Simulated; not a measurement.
## CaZrGeO5: Field gradients at the nuclei

The cell is a computed structure from the Materials Project (it need not be an observed phase), atoms as given.

```cif
data_CaZrGeO5
_symmetry_space_group_name_H-M 'P-1'
_symmetry_Int_Tables_number 2
_cell_length_a 5.6718
_cell_length_b 5.8192
_cell_length_c 7.5447
_cell_angle_alpha 104.129
_cell_angle_beta 102.024
_cell_angle_gamma 107.203
loop_
_atom_site_label
_atom_site_type_symbol
_atom_site_symmetry_multiplicity
_atom_site_Wyckoff_symbol
_atom_site_fract_x
_atom_site_fract_y
_atom_site_fract_z
Ca Ca 2 i 0.8424 0.1767 0.2218
Zr3 Zr 1 h 0.5000 0.5000 0.5000
Zr4 Zr 1 e 0.5000 0.5000 0.0000
Ge Ge 2 i 0.8163 0.1755 0.7495
O7 O 2 i 0.4019 0.5758 0.7497
O9 O 2 i 0.1069 0.2463 0.9342
O11 O 2 i 0.7793 0.8766 0.5957
O13 O 2 i 0.1850 0.6067 0.3780
O15 O 2 i 0.4208 0.8346 0.1271
```

One atom of each set is listed.

Computed with an electronic-structure code: DFT, r2SCAN, plane waves and PAW, scalar-relativistic, 500 eV cutoff, Γ-centred 5×4×4 k-points, Fermi–Dirac smearing 0.02 eV.

C_Q = eQV_zz/h, which is 24.18 MHz for Q = 1 b and V_zz = 10²¹ V/m²; η = (V_xx − V_yy)/V_zz.

Ca-43: I = 7/2, Q = -40.80 mb; ⁹¹Zr: I = 5/2, Q = -176.0 mb; ⁷³Ge: I = 9/2, Q = -196.0 mb; 17O: I = 5/2, Q = -25.58 mb. Nuclear quadrupole moments: year-2017 set (Pyykkö).

```tsv
site	atoms	first shell	V_zz (10²¹ V/m²)	η	C_Q (MHz)
Ca	2	6 O at 2.28–2.72 Å; also 2 O at 2.92–3.03 Å	5.28	0.58	-5.21
Zr3	1	6 O at 2.06–2.16 Å	-11.28	0.43	48.0
Zr4	1	6 O at 2.05–2.17 Å	-13.73	0.27	58.4
Ge	2	4 O at 1.76–1.79 Å	3.75	0.78	-17.8
O7	2	2 Zr at 2.05–2.06 Å, 1 Ca at 2.28 Å	-0.98	0.96	0.604
O9	2	1 Ge at 1.79 Å, 1 Zr at 2.15 Å, angle 133°; also 2 Ca at 2.58–2.92 Å	8.09	0.07	-5.01
O11	2	1 Ge at 1.76 Å, 1 Zr at 2.13 Å; also 1 Ca at 2.44 Å	8.82	0.21	-5.46
O13	2	1 Ge at 1.77 Å, 1 Zr at 2.16 Å; also 2 Ca at 2.48–3.03 Å	9.29	0.20	-5.74
O15	2	1 Ge at 1.78 Å, 1 Zr at 2.17 Å; also 2 Ca at 2.44–2.72 Å	8.34	0.16	-5.16
```

At O9, O11, O13 and O15 V_zz points along the shorter of its two bonds, to Ge (within 6°) in each case.

At this cell the r2SCAN pressure is -5 GPa, so with r2SCAN the cell would shrink if it were relaxed. The entry's cell may itself be off. The largest force is 0.4 eV/Å, so the atoms aren't at the calculated equilibrium and relaxing them would move these values. Without spin–orbit coupling (the program notes it for Zr) the gradients can shift by some per cent, and by up to a factor of two, as the program warns. Where η is near 1 the sign of V_zz means little.

Hardware: 1 thread of Intel Xeon Platinum 8488C (Sapphire Rapids) (x86_64; 4 cores open to the job, memory cap 2.5 GiB, no GPU), a shared host with a load of 0.3 a core. Wall time 77 s, CPU time 77 s, peak memory 1.4 GiB.
